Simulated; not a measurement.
A run of the program:

input.yaml

```yaml
crystal:
  lattice:
    - [2.1179186841, 1.2227809224, 7.3250765712]
    - [-2.1179186841, 1.2227809224, 7.3250765712]
    - [0.0, -2.4455618448, 7.3250765712]
  atoms:
    - { symbol: Ce, position: [0.0, 0.0, 0.0], spin: 1.0 }
    - { symbol: K, position: [0.5, 0.5, 0.5] }
    - { symbol: S, position: [0.73611808, 0.73611808, 0.73611808] }
    - { symbol: S, position: [0.26388192, 0.26388192, 0.26388192] }
kpoints:
  mp_grid: { grid: [7, 7, 7] }
  band_path:
    path:
      - [0.0, 0.0, 0.0]
      - [0.5, 0.0, 0.0]
      - [0.5, 0.1852439289, -0.1852439289]
    npoints: 6
scf:
  occupations: { method: fermi_dirac, width: 0.05 }
hamiltonian:
  xc: pbesol
  pseudopotentials: { kind: all_electron, lapw: { basis_error: 0.002 } }
magnetization:
  spin_polarized: true
output:
  forces: true
  stress: true
  eigenvalues: true
```

Potentials or basis: all-electron LAPW, scalar-relativistic.

The run is started by

```bash
$ dft run input.yaml --threads 4 --pin off --max-ram 12288MiB --backend cpu --events-out ev --progress --plain --runs-dir out
```

Hardware: 4 threads of AMD EPYC 7R43 64-Core Processor (Zen 3) (shared host).

Q: How long does it take, and how much memory?

A: Run time: 28 s on 4 threads of AMD EPYC 7R43 64-Core Processor (Zen 3), with other jobs on the host, peak memory 0.72 GiB. Counts: scf iterations 20, plane waves 579, k points 44, bands 43.
